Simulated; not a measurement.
ZnSe: vacancies and the chemical potential

Computed with DFT PBE, scalar-relativistic, plane waves, PAW.

Plane waves to 420 eV, a k mesh through Γ of 5×5×5 on the computed 15-atom cell and Gaussian smearing (0.10 eV); no spin polarisation.

The ordered crystal (F-43m, 23.54 Å³/atom, a gap on the mesh of 1.15 eV), relaxed at this level:

```cif
data_structure
_symmetry_space_group_name_H-M 'P 1'
_symmetry_Int_Tables_number 1
_cell_length_a 4.0530
_cell_length_b 4.0530
_cell_length_c 4.0530
_cell_angle_alpha 60.000
_cell_angle_beta 60.000
_cell_angle_gamma 60.000
_cell_volume 47.08
loop_
_atom_site_label
_atom_site_type_symbol
_atom_site_fract_x
_atom_site_fract_y
_atom_site_fract_z
_atom_site_occupancy
Zn1 Zn 0.00000 0.00000 0.00000 1
Se1 Se 0.25000 0.25000 0.25000 1
```

The crystal stands on its own mesh of 8×8×8. The changed cells were relaxed on coarser meshes and computed once more on meshes like the one named, which can leave forces up to 0.25 eV/Å.

The crystal forms from the elements' standard states with -0.713 eV/atom, or -1.43 eV per Zn. From a supercell of 16 atoms neutral Zn atoms were removed at random and the cells relaxed:

```
Zn removed energy a vacancy, Zn-rich (eV) volume / perfect gap on mesh (eV)
         1                            3.16             0.957              0.00
         2                            2.07             0.965              1.24
```

Question: Over what range can the formation energy of the neutral Zn vacancy move?

Answer: With k vacancies in the cell, E_v = [E(defect cell) − E(perfect cell)]/k + μ(Zn). With μ counted from the standard state, the compound is stable against the two elements for -1.43 eV ≤ Δμ ≤ 0, so for the most dilute cell E_v runs from 3.16 eV (Zn-rich) to 3.16 − 1.43 = 1.73 eV (Se-rich). At 1000 K the site fraction 1/[1 + exp(E_v/k_BT)] spans 1e-16 to 2e-9. Other phases of the two elements can narrow the range. Vacancies of Se, antisites and interstitials weren't computed and can be far cheaper. Even the most dilute cell lacks 12.5 % of its Zn, far from an isolated defect.

With 2 vacancies the cost is 2.07 eV each against 3.16 eV: in these draws vacancies lower each other's cost, a drive to cluster or to part into a phase poorer in Zn.

An odd mesh misses points on the zone edge, so a gap read on it can be too wide.

Cost: 5 runs of about 24 core-minutes in all (earlier runs that led there not counted), on Intel Xeon Platinum 8488C (Sapphire Rapids) (shared hosts).